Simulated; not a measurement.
**Is this TiB structure stable?**

It was relaxed at this level from a cell as deposited in COD.

All numbers below come from DFT PBE, scalar-relativistic, plane waves, PAW. Cutoff 420 eV, Γ-centred 6×12×8 mesh (8-atom cell), Gaussian smearing of 0.10 eV, no spin polarisation.

```xyz
8
Lattice="6.1139 0.0000 0.0000 0.0000 3.0524 0.0000 0.0000 0.0000 4.5678" Properties=species:S:1:pos:R:3 pbc="T T T"
Ti    1.0853    0.7631    0.5588
Ti    5.0286    2.2893    4.0090
Ti    1.9717    2.2893    2.8427
Ti    4.1422    0.7631    1.7251
B     0.1826    0.7631    2.7352
B     5.9312    2.2893    1.8326
B     2.8743    2.2893    0.4513
B     3.2396    0.7631    4.1165
```

The zero of energy is the elements' standard structures at the same level; no fitted shifts are applied.

**Question.** These tests were run: energy against the elements; phonons at Γ. What do they show?

**Answer.**

| test | result |
| --- | --- |
| energy against the elements | −0.84 eV/atom |
| phonons at Γ | lowest optical mode 242 cm⁻¹ |

It fails none of these tests. Competing phases weren't compared here. Phonons away from Γ weren't computed.

The run for the phonons used a 6×12×8 k mesh and Fermi–Dirac smearing of 0.15 eV.

Wall time of the runs, where recorded: PBE single point (2 runs, 8 atoms), 17 to 93 s each; PBE cell relaxation (8 atoms), 8.1 min; PBE phonon run, 30 min. They ran on one thread of Intel Xeon at 2.5 GHz (Skylake/Cascade Lake). This isn't a like-for-like benchmark. The hosts were shared, so the times are rough. The program was a development build.
